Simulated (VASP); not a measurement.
A run of VASP 6.6.1 is set up as follows.

The input INCAR:

```
SYSTEM = AgPt
  PREC = Accurate
  ENCUT = 520
  EDIFF = 1E-6
  ISMEAR = 0
  SIGMA = 0.1
  LREAL = .False.
  LASPH = .True.
  NELM = 100
  ALGO = Normal
  ISIF = 2
  LWAVE = .False.
  LCHARG = .False.
  GGA = PE
  NBANDS = 18
```

KPOINTS

```
regular mesh
0
Gamma
  6 6 6
  0 0 0
```

File POSCAR:

```
AgPt
1.0
    2.8054541822      0.0000000000      0.0000000000
    0.0000000000      2.8054541822      0.0000000000
    0.0000000000      0.0000000000      4.2048040716
Ag Pt
1 1
Direct
    0.0000000000      0.0000000000      0.0000000000
    0.5000000000      0.5000000000      0.5000000000
```

Potentials or basis: VASP PAW PBE potentials, release 64 (Ag, Pt).

The run is started by

```console
$ cat potpaw_PBE.64/Ag/POTCAR potpaw_PBE.64/Pt/POTCAR > POTCAR
$ mpirun -np 1 vasp_std > vasp.out
```

**Question.** Predict the band gap on the k mesh.

**Answer.** None (metal or under the smearing width).

**Question.** What does it give for the pressure?

**Answer.** -0.3 GPa.

Caveat: the k mesh is coarse (spacing up to 0.37 Å⁻¹), so the values aren't converged. Spin-orbit coupling is left out, which matters for the levels of Pt.

Time and hardware: the PBE single point behind this (2 atoms in its input) took 10 s of wall time on one MPI rank of Intel Xeon Platinum 8559C (Emerald Rapids). The host was shared with other jobs.
